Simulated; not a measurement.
**SrAs$_{2}$O$_{6}$ (P-31m), frozen normal mode**

Method: DFT PBE, scalar-relativistic, plane waves, PAW. Cutoff 420 eV, Γ-centred 6×6×4 k-points, Gaussian smearing of 0.05 eV. No spin polarisation. Energies are free energies at this smearing, counted from the undisturbed cell; pressure is positive in compression.

Reference structure (relaxed at this level; it needn't be the usual structure):

```
Sr As O
1.0
     4.94154    0.00000    0.00000
    -2.47077    4.27950    0.00000
     0.00000    0.00000    5.49868
Sr As O
1 2 6
Direct
  0.00000 0.00000 0.00000
  0.33333 0.66667 0.50000
  0.66667 0.33333 0.50000
  0.00000 0.61642 0.69214
  0.00000 0.38358 0.30786
  0.38358 0.38358 0.69214
  0.61642 0.61642 0.30786
  0.38358 0.00000 0.30786
  0.61642 0.00000 0.69214
```

A zone-centre mode of this cell is frozen in: each atom moves by x times its row below, so x is the largest displacement.
```
atom ux uy uz
 Sr1   0.707   0.707   0.000
 As2  -0.249  -0.249   0.000
 As3  -0.249  -0.249   0.000
  O4  -0.257  -0.257   0.031
  O5  -0.257  -0.257   0.031
  O6  -0.257  -0.258  -0.115
  O7  -0.257  -0.258  -0.115
  O8  -0.257  -0.257   0.084
  O9  -0.257  -0.257   0.084
```

```
  x (Å)  ΔE (meV/cell) force along the mode (eV/Å) pressure (GPa) gap on the mesh (eV)
-0.2000          128.5                         1.30             0.5                  3.35
-0.1000           31.9                         0.64             0.1                  3.34
 0.0000            0.0                         0.00             0.0                  3.34
 0.0250            2.0                        -0.16             0.0                  3.34
 0.0500            7.9                        -0.32             0.0                  3.34
 0.0750           17.9                        -0.48             0.1                  3.34
 0.1250              ?                        -0.80             0.2                     ?
 0.1500           71.9                        -0.97               ?                     ?
 0.1750           98.1                        -1.13             0.4                  3.34
```

By symmetry 0.2000 repeats -0.2000, -0.1500 repeats 0.1500, 0.1000 repeats -0.1000, -0.0500 repeats 0.0500 in energy; the slope of the energy along the path changes sign there.

Q: Give the withheld values.

A: ΔE (meV/cell) at x (Å) = 0.1250: 49.9; gap on the mesh (eV) at x (Å) = 0.1250: 3.34; pressure (GPa) at x (Å) = 0.1500: 0.3; gap on the mesh (eV) at x (Å) = 0.1500: 3.34.

Cost: 9 runs of about 6.3 core-minutes in all, on Arm Neoverse V1 (shared hosts).